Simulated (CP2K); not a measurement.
# InAs (P6_3mc) in CP2K: a series of runs

One crystal, InAs, is run at these levels: PBE; tasks: single point.

Everything below comes from runs of CP2K 2026.2. Logs are shortened: lines on timing, memory, paths and dates and some standing lists are left out, and cuts for length are marked.

## 1. The structure

Symmetry: P6_3mc, No. 186, hexagonal system. Conventional cell: a = 4.311 Å, b = 4.311 Å, c = 7.089 Å, α = 90.00°, β = 90.00°, γ = 120.00°. In (site symmetry 3m) is surrounded by 4 As at 2.64 to 2.65 Å. As (site symmetry 3m) has 4 In at 2.64 to 2.65 Å as nearest neighbours.

Measurements of this composition are mostly on another form, of space group No. 216.

## 2. Single point, PBE

inas_scf.inp

```
&GLOBAL
  PROJECT inas_scf
  RUN_TYPE ENERGY_FORCE
  PRINT_LEVEL LOW
&END GLOBAL
&FORCE_EVAL
  METHOD QS
  STRESS_TENSOR ANALYTICAL
  &DFT
    BASIS_SET_FILE_NAME BASIS_MOLOPT_UZH
    POTENTIAL_FILE_NAME POTENTIAL_UZH
    &MGRID
      CUTOFF 450
      REL_CUTOFF 60
      NGRIDS 4
    &END MGRID
    &QS
      METHOD GPW
      EPS_DEFAULT 1.0E-10
    &END QS
    &KPOINTS
      SCHEME MONKHORST-PACK 7 7 4
      GAMMA_CENTERED T
      SYMMETRY T
      SYMMETRY_BACKEND SPGLIB
    &END KPOINTS
    &SCF
      SCF_GUESS ATOMIC
      EPS_SCF 1.0E-6
      MAX_SCF 100
      ADDED_MOS 14
      CHOLESKY OFF
      EPS_EIGVAL 1.0E-7
      &DIAGONALIZATION ON
        ALGORITHM STANDARD
      &END DIAGONALIZATION
      &MIXING ON
        METHOD BROYDEN_MIXING
        ALPHA 0.4
        BETA 1.5
        NBUFFER 8
      &END MIXING
      &SMEAR ON
        METHOD GAUSSIAN
        SIGMA [eV] 0.024
      &END SMEAR
    &END SCF
    &XC
      &XC_FUNCTIONAL PBE
      &END XC_FUNCTIONAL
    &END XC
    &PRINT
      &KPOINTS ON
      &END KPOINTS
      &MULLIKEN ON
      &END MULLIKEN
      &MO ON
        ENERGIES T
        OCCUPATION_NUMBERS T
        &EACH
          QS_SCF 0
        &END EACH
        ADD_LAST NUMERIC
      &END MO
      &E_DENSITY_CUBE ON
        STRIDE 1
      &END E_DENSITY_CUBE
      &V_HARTREE_CUBE ON
        STRIDE 1
      &END V_HARTREE_CUBE
      &ELF_CUBE ON
        STRIDE 1
      &END ELF_CUBE
    &END PRINT
  &END DFT
  &SUBSYS
    &CELL
      A 4.3113997005 0.0000000000 0.0000000000
      B -2.1556998503 3.7337816665 0.0000000000
      C 0.0000000000 0.0000000000 7.0887855800
      PERIODIC XYZ
    &END CELL
    &COORD
      SCALED
      In  0.3333333333 0.6666666667 0.0005881400
      In  0.6666666667 0.3333333333 0.5005881400
      As  0.3333333333 0.6666666667 0.3749118600
      As  0.6666666667 0.3333333333 0.8749118600
    &END COORD
    &KIND In
      BASIS_SET TZVP-MOLOPT-PBE-GTH-q13
      POTENTIAL GTH-PBE-q13
    &END KIND
    &KIND As
      BASIS_SET TZVP-MOLOPT-PBE-GTH-q5
      POTENTIAL GTH-PBE-q5
    &END KIND
    &PRINT
      &ATOMIC_COORDINATES ON
      &END ATOMIC_COORDINATES
      &CELL ON
      &END CELL
    &END PRINT
  &END SUBSYS
  &PRINT
    &FORCES ON
    &END FORCES
    &STRESS_TENSOR ON
    &END STRESS_TENSOR
  &END PRINT
&END FORCE_EVAL
```

Potentials or basis: POTENTIAL_UZH In GTH-PBE-q13, As GTH-PBE-q5; TZVP-MOLOPT-PBE-GTH basis.

Launch:

```bash
> OMP_NUM_THREADS=1 cp2k.psmp -i inas_scf.inp -o inas_scf.out
```

inas_scf.out:

```text

 CP2K| version string:                                       CP2K version 2026.2
 CP2K| Input file name                                              inas_scf.inp

 GLOBAL| Force Environment number                                              1
 GLOBAL| Basis set file name                                    BASIS_MOLOPT_UZH
 GLOBAL| Potential file name                                       POTENTIAL_UZH
 GLOBAL| MM Potential file name                                     MM_POTENTIAL
 GLOBAL| Coordinate file name                                      __STD_INPUT__
 GLOBAL| Method name                                                        CP2K
 GLOBAL| Project name                                                   inas_scf
 GLOBAL| Run type                                                   ENERGY_FORCE
 GLOBAL| FFT library                                                       FFTW3
[... 8 lines left out ...]
 GLOBAL| CPU model name                                                  UNKNOWN

 CELL| Volume [angstrom^3]:                                           114.114031
 CELL| Vector a [angstrom]:       4.311     0.000     0.000   |a| =     4.311400
 CELL| Vector b [angstrom]:      -2.156     3.734     0.000   |b| =     4.311400
 CELL| Vector c [angstrom]:       0.000     0.000     7.089   |c| =     7.088786
 CELL| Angle (b,c), alpha [degree]:                                    90.000000
 CELL| Angle (a,c), beta  [degree]:                                    90.000000
 CELL| Angle (a,b), gamma [degree]:                                   120.000000
 CELL| Numerically orthorhombic:                                              NO
 CELL| Periodicity                                                           XYZ

 CELL_REF| Volume [angstrom^3]:                                       114.114031
 CELL_REF| Vector a [angstrom     4.311     0.000     0.000   |a| =     4.311400
 CELL_REF| Vector b [angstrom    -2.156     3.734     0.000   |b| =     4.311400
 CELL_REF| Vector c [angstrom     0.000     0.000     7.089   |c| =     7.088786
 CELL_REF| Angle (b,c), alpha [degree]:                                90.000000
 CELL_REF| Angle (a,c), beta  [degree]:                                90.000000
 CELL_REF| Angle (a,b), gamma [degree]:                               120.000000
 CELL_REF| Numerically orthorhombic:                                          NO
 CELL_REF| Periodicity                                                       XYZ
[... 10 lines left out ...]

  Total number of            - Atomic kinds:                                   2
                             - Atoms:                                          4
                             - Shell sets:                                     4
                             - Shells:                                        34
                             - Primitive Cartesian functions:                 20
                             - Cartesian basis functions:                    116
                             - Spherical basis functions:                    102

  Maximum angular momentum of- Orbital basis functions:                        3
                             - Local part of the GTH pseudopotential:          0
                             - Non-local part of the GTH pseudopotential:      4

 MODULE QUICKSTEP: ATOMIC COORDINATES IN ANGSTROM
[... 96 lines left out ...]
    15 Broy./Diag. 0.40E+00    3.5     0.00000725      -125.2969606208 -1.48E-06
    16 Broy./Diag. 0.40E+00    3.5     0.00000172      -125.2969652383 -4.62E-06
    17 Broy./Diag. 0.40E+00    3.5     0.00000137      -125.2969684991 -3.26E-06
    18 Broy./Diag. 0.40E+00    3.5     0.00000020      -125.2969694116 -9.12E-07

  *** SCF run converged in    18 steps ***

  Electronic density on regular grids:        -35.9999999952        0.0000000048
  Core density on regular grids:               35.9999999949       -0.0000000051
  Total charge density on r-space grids:       -0.0000000003
  Total charge density g-space grids:          -0.0000000003

  Overlap energy of the core charge distribution:               0.00000000174864
  Self energy of the core charge distribution:               -207.01884273275365
  Core Hamiltonian energy:                                     62.44221043085187
  Hartree energy:                                              37.35346340753936
  Exchange-correlation energy:                                -18.07379544133048
  Smearing free energy correction:                             -0.00000507761313
  Fermi energy:                                                 0.15437801165998

  Total energy:                                              -125.29696941155738
  Total energy (extrapolated to sigma->0):                   -125.29696687275082

 MO| EIGENVALUES AND OCCUPATION NUMBERS FOR K POINT 1
 MO|
 MO|  Index      Eigenvalue [a.u.]        Eigenvalue [eV]             Occupation
 MO|      1              -0.383011             -10.422271               2.000000
 MO|      2              -0.382097             -10.397378               2.000000
 MO|      3              -0.376639             -10.248869               2.000000
 MO|      4              -0.376432             -10.243249               2.000000
 MO|      5              -0.375794             -10.225875               2.000000
 MO|      6              -0.375648             -10.221901               2.000000
[... 531 lines left out ...]
 MO|     31               0.591356              16.091617               0.000000
 MO|     32               0.599596              16.315831               0.000000
 MO| Sum:                                                              36.000000
 MO| E(Fermi):            0.154378 a.u.          4.200839 eV
 MO| Band gap:            0.090337 a.u.          2.458182 eV

 [... the levels of further k-points ...]

 The electron density is written in Cube    file format to the file:

 inas_scf-ELECTRON_DENSITY-1_0.cube

 !-----------------------------------------------------------------------------!
                     Mulliken Population Analysis

 #  Atom  Element  Kind  Atomic population                           Net charge
       1     In       1         12.775262                              0.224738
       2     In       1         12.775260                              0.224740
       3     As       2          5.224739                             -0.224739
       4     As       2          5.224739                             -0.224739
 # Total charge                             36.000000                  0.000000

 !-----------------------------------------------------------------------------!

               ----- ELF is computed on the real space grid -----

 ELF is written in Cube    file format to the file:

 inas_scf-ELF_S1-1_0.cube

 ENERGY| Total FORCE_EVAL ( QS ) energy [hartree]           -125.296968846014479

 FORCES| Atomic forces [hartree/bohr]
 FORCES|   Atom     x               y               z               |f|
 FORCES|      1 -1.08151772E-07  7.68436203E-08  2.99440924E-04   2.99440954E-04
 FORCES|      2  1.08199542E-07 -7.49618787E-08  2.99459582E-04   2.99459611E-04
 FORCES|      3 -1.42213626E-09  9.94231941E-09 -2.92582754E-04   2.92582754E-04
 FORCES|      4  1.37037891E-09 -1.18126900E-08 -2.92574334E-04   2.92574334E-04
 FORCES| Sum    -3.98755759E-12  1.13709903E-11  1.37434181E-05
 FORCES| Total atomic force                                       1.37434181E-05

 STRESS| Analytical stress tensor [bar]
 STRESS|                        x                   y                   z
 STRESS|      x        2.45028748168E+04   9.78348368918E-02  -4.49468557505E-05
 STRESS|      y        9.78348368918E-02   2.45031359083E+04  -2.12612610038E-02
 STRESS|      z       -4.49468557505E-05  -2.12612610038E-02   2.39517258827E+04
 STRESS| 1/3 Trace                                             2.43192455359E+04
 STRESS| Determinant                                           1.43805508741E+13

 STRESS| Eigenvectors and eigenvalues of the analytical stress tensor [bar]
 STRESS|                        1                   2                   3
 STRESS| Eigenvalues   2.39517258818E+04   2.45028422251E+04   2.45031685008E+04
 STRESS|      x           0.000000074707      0.948741030794      0.316054515058
 STRESS|      y           0.000038557974     -0.316054514826      0.948741030087
 STRESS|      z           0.999999999257      0.000012115545     -0.000036605144
```

Wall time 84 s (1 thread of Arm Neoverse V2, shared host); peak memory 0.51 GiB.

Results:

```yaml
Free_energy: -3409.5039 eV
Pressure: 2.4 GPa
Largest_force: 0.015 eV/Å
Band_gap_on_the_k_mesh: none (metal or under the smearing width)
Mulliken_charges: In +0.22; As -0.22 e
```

Forces in eV/Å, atoms in the order of the input:
```
In   0.000  0.000  0.015
In   0.000  0.000  0.015
As   0.000  0.000 -0.015
As   0.000  0.000 -0.015
```

Caveat: Mulliken charges move with the basis; the basis of atomic orbitals isn't converged, which shifts pressures, moduli and gaps.

## 3. Single point, PBE

inas_scf.inp, as its differences from that of step 2:

```diff
@@ -14,3 +14,3 @@
       REL_CUTOFF 60
-      NGRIDS 4
+      NGRIDS 5
     &END MGRID
@@ -44,3 +44,3 @@
         METHOD GAUSSIAN
-        SIGMA [eV] 0.024
+        SIGMA [eV] 0.025
       &END SMEAR
@@ -48,3 +48,7 @@
     &XC
-      &XC_FUNCTIONAL PBE
+      &XC_FUNCTIONAL
+        &GGA_X_PBE
+        &END GGA_X_PBE
+        &GGA_C_PBE
+        &END GGA_C_PBE
       &END XC_FUNCTIONAL
@@ -83,7 +87,6 @@
     &COORD
-      SCALED
-      In  0.3333333333 0.6666666667 0.0005881400
-      In  0.6666666667 0.3333333333 0.5005881400
-      As  0.3333333333 0.6666666667 0.3749118600
-      As  0.6666666667 0.3333333333 0.8749118600
+      In  -0.0000000002 2.4891877778 0.0041691984
+      In  2.1556998504 1.2445938887 3.5485619884
+      As  -0.0000000002 2.4891877778 2.6576697869
+      As  2.1556998504 1.2445938887 6.2020625769
     &END COORD
```

Potentials or basis: POTENTIAL_UZH In GTH-PBE-q13, As GTH-PBE-q5; TZVP-MOLOPT-PBE-GTH basis.

Launch:

```bash
> OMP_NUM_THREADS=1 cp2k.psmp -i inas_scf.inp -o inas_scf.out
```

Wall time 79 s (1 thread of Arm Neoverse V2, shared host); peak memory 0.51 GiB.

The run converged. Its results:

```yaml
Free_energy: -3409.5037 eV
Pressure: 2.4 GPa
Largest_force: 0.015 eV/Å
Band_gap_on_the_k_mesh: none (metal or under the smearing width)
Mulliken_charges: In +0.22; As -0.22 e
```

Forces in eV/Å, atoms in the order of the input:
```
In   0.000  0.000  0.015
In   0.000  0.000  0.015
As   0.000  0.000 -0.015
As   0.000  0.000 -0.015
```

Levels at points of the mesh, in eV from the Fermi level:
```csv
k point,band 14,band 15,band 16,band 17,band 18,band 19,band 20,band 21,band 22,band 23
"(0.00, 0.00, 0.00)",-1.02,-1.02,-0.37,-0.10,0.00,0.00,0.65,3.74,3.74,4.03
"(0.00, 0.00, 0.50)",-3.74,-0.56,-0.56,-0.56,-0.56,1.19,1.19,4.39,4.39,4.39
```

Caveat: Mulliken charges move with the basis; the basis of atomic orbitals isn't converged, which shifts pressures, moduli and gaps.

## 4. Single point, PBE

inas_scf.inp, as its differences from that of step 3:

```diff
@@ -14,3 +14,3 @@
       REL_CUTOFF 60
-      NGRIDS 5
+      NGRIDS 4
     &END MGRID
@@ -44,3 +44,3 @@
         METHOD GAUSSIAN
-        SIGMA [eV] 0.025
+        SIGMA [eV] 0.026000000000000002
       &END SMEAR
@@ -48,7 +48,3 @@
     &XC
-      &XC_FUNCTIONAL
-        &GGA_X_PBE
-        &END GGA_X_PBE
-        &GGA_C_PBE
-        &END GGA_C_PBE
+      &XC_FUNCTIONAL PBE
       &END XC_FUNCTIONAL
@@ -68,11 +64,2 @@
       &END MO
-      &E_DENSITY_CUBE ON
-        STRIDE 1
-      &END E_DENSITY_CUBE
-      &V_HARTREE_CUBE ON
-        STRIDE 1
-      &END V_HARTREE_CUBE
-      &ELF_CUBE ON
-        STRIDE 1
-      &END ELF_CUBE
     &END PRINT
@@ -81,5 +68,4 @@
     &CELL
-      A 4.3113997005 0.0000000000 0.0000000000
-      B -2.1556998503 3.7337816665 0.0000000000
-      C 0.0000000000 0.0000000000 7.0887855800
+      ABC 4.3113997005 4.3113997005 7.0887855800
+      ALPHA_BETA_GAMMA 90.0000000000 90.0000000000 120.0000000006
       PERIODIC XYZ
@@ -87,6 +73,7 @@
     &COORD
-      In  -0.0000000002 2.4891877778 0.0041691984
-      In  2.1556998504 1.2445938887 3.5485619884
-      As  -0.0000000002 2.4891877778 2.6576697869
-      As  2.1556998504 1.2445938887 6.2020625769
+      SCALED
+      In  0.3333333333 0.6666666667 0.0005881400
+      In  0.6666666667 0.3333333333 0.5005881400
+      As  0.3333333333 0.6666666667 0.3749118600
+      As  0.6666666667 0.3333333333 0.8749118600
     &END COORD
```

Launch:

```bash
> OMP_NUM_THREADS=1 cp2k.psmp -i inas_scf.inp -o inas_scf.out
```

Run time: 73 s. Hardware: 1 thread of Arm Neoverse V2, shared host; peak memory 0.51 GiB.

It converged, with:

```
Free energy            : -3409.5039 eV
Pressure               : 2.4 GPa
Largest force          : 0.015 eV/Å
Band gap on the k mesh : none (metal or under the smearing width)
Mulliken charges       : In +0.22; As -0.22 e
```

Forces on the atoms (eV/Å):
```
In   0.000  0.000  0.015
In   0.000  0.000  0.015
As   0.000  0.000 -0.015
As   0.000  0.000 -0.015
```

Levels at points of the mesh, in eV from the Fermi level:
```csv
k point,band 14,band 15,band 16,band 17,band 18,band 19,band 20,band 21,band 22,band 23
"(0.00, 0.00, 0.00)",-1.02,-1.02,-0.37,-0.10,0.00,0.00,0.65,3.74,3.74,4.03
"(0.00, 0.00, 0.50)",-3.74,-0.56,-0.56,-0.56,-0.56,1.19,1.19,4.39,4.39,4.39
```

Caveat: Mulliken charges move with the basis; the basis of atomic orbitals isn't converged, which shifts pressures, moduli and gaps.

## 5. Single point, PBE

inas_scf.inp, as its differences from that of step 4:

```diff
@@ -14,3 +14,3 @@
       REL_CUTOFF 60
-      NGRIDS 4
+      NGRIDS 5
     &END MGRID
@@ -44,3 +44,3 @@
         METHOD GAUSSIAN
-        SIGMA [eV] 0.026000000000000002
+        SIGMA [eV] 0.027000000000000003
       &END SMEAR
@@ -64,2 +64,11 @@
       &END MO
+      &E_DENSITY_CUBE ON
+        STRIDE 1
+      &END E_DENSITY_CUBE
+      &V_HARTREE_CUBE ON
+        STRIDE 1
+      &END V_HARTREE_CUBE
+      &ELF_CUBE ON
+        STRIDE 1
+      &END ELF_CUBE
     &END PRINT
@@ -68,4 +77,5 @@
     &CELL
-      ABC 4.3113997005 4.3113997005 7.0887855800
-      ALPHA_BETA_GAMMA 90.0000000000 90.0000000000 120.0000000006
+      A 4.3113997005 0.0000000000 0.0000000000
+      B -2.1556998503 3.7337816665 0.0000000000
+      C 0.0000000000 0.0000000000 7.0887855800
       PERIODIC XYZ
```

Launch:

```bash
> OMP_NUM_THREADS=1 cp2k.psmp -i inas_scf.inp -o inas_scf.out
```

It took 80 s on 1 thread of Arm Neoverse V2, shared host; peak memory 0.51 GiB.

Results (log left out):

| Quantity | Value |
| --- | --- |
| Free energy | -3409.5039 eV |
| Pressure | 2.4 GPa |
| Largest force | 0.015 eV/Å |
| Band gap on the k mesh | none (metal or under the smearing width) |
| Mulliken charges | In +0.22; As -0.22 e |

Forces in eV/Å, atoms in the order of the input:
```
In   0.000  0.000  0.015
In   0.000  0.000  0.015
As   0.000  0.000 -0.015
As   0.000  0.000 -0.015
```

Levels at points of the mesh, in eV from the Fermi level:
| k point | band 15 | band 16 | band 17 | band 18 | band 19 | band 20 | band 21 | band 22 |
| --- | --- | --- | --- | --- | --- | --- | --- | --- |
| (0.00, 0.00, 0.00) | -1.02 | -0.37 | -0.10 | 0.00 | 0.00 | 0.65 | 3.74 | 3.74 |
| (0.00, 0.00, 0.50) | -0.56 | -0.56 | -0.56 | -0.56 | 1.19 | 1.19 | 4.39 | 4.39 |

Caveat: Mulliken charges move with the basis; the basis of atomic orbitals isn't converged, which shifts pressures, moduli and gaps.

## 6. Single point, PBE

inas_scf.inp, as its differences from that of step 5:

```diff
@@ -14,3 +14,3 @@
       REL_CUTOFF 60
-      NGRIDS 5
+      NGRIDS 4
     &END MGRID
@@ -44,3 +44,3 @@
         METHOD GAUSSIAN
-        SIGMA [eV] 0.027000000000000003
+        SIGMA [eV] 0.028000000000000004
       &END SMEAR
@@ -48,3 +48,7 @@
     &XC
-      &XC_FUNCTIONAL PBE
+      &XC_FUNCTIONAL
+        &GGA_X_PBE
+        &END GGA_X_PBE
+        &GGA_C_PBE
+        &END GGA_C_PBE
       &END XC_FUNCTIONAL
@@ -64,11 +68,2 @@
       &END MO
-      &E_DENSITY_CUBE ON
-        STRIDE 1
-      &END E_DENSITY_CUBE
-      &V_HARTREE_CUBE ON
-        STRIDE 1
-      &END V_HARTREE_CUBE
-      &ELF_CUBE ON
-        STRIDE 1
-      &END ELF_CUBE
     &END PRINT
```

Potentials or basis: POTENTIAL_UZH In GTH-PBE-q13, As GTH-PBE-q5; TZVP-MOLOPT-PBE-GTH basis.

Launch:

```bash
> OMP_NUM_THREADS=1 cp2k.psmp -i inas_scf.inp -o inas_scf.out
```

Wall time 74 s (1 thread of Arm Neoverse V2, shared host); peak memory 0.51 GiB.

It converged, with:

| Item | Value |
| --- | --- |
| Free energy | -3409.5037 eV |
| Pressure | 2.4 GPa |
| Largest force | 0.015 eV/Å |
| Band gap on the k mesh | none (metal or under the smearing width) |
| Mulliken charges | In +0.22; As -0.22 e |

Forces on the atoms (eV/Å):
```
In   0.000  0.000  0.015
In   0.000  0.000  0.015
As   0.000  0.000 -0.015
As   0.000  0.000 -0.015
```

Levels at points of the mesh, in eV from the Fermi level:
```tsv
k point	band 14	band 15	band 16	band 17	band 18	band 19	band 20	band 21	band 22	band 23
(0.00, 0.00, 0.00)	-1.02	-1.02	-0.37	-0.10	0.00	0.00	0.65	3.74	3.74	4.03
(0.00, 0.00, 0.50)	-3.74	-0.56	-0.56	-0.56	-0.56	1.19	1.19	4.39	4.39	4.39
```

Caveat: Mulliken charges move with the basis; the basis of atomic orbitals isn't converged, which shifts pressures, moduli and gaps.

## 7. The runs side by side

```tsv
smearing	NGRIDS	gap on the mesh (eV)	pressure (GPa)	largest force (eV/Å)
gaussian 0.024 eV	4	none	2.4	0.02
gaussian 0.025 eV	5	none	2.4	0.02
gaussian 0.026 eV	4	none	2.4	0.02
gaussian 0.027 eV	5	none	2.4	0.02
gaussian 0.028 eV	4	none	2.4	0.02
```

Alike in all rows: task single point; level PBE; potentials or basis POTENTIAL_UZH In GTH-PBE-q13, As GTH-PBE-q5; TZVP-MOLOPT-PBE-GTH basis; no spin polarisation; cell as given; k mesh 7 × 7 × 4.

Caveats: the basis of atomic orbitals isn't converged, which shifts pressures, moduli and gaps.

Absolute energies hang on the potentials; compare differences alone.
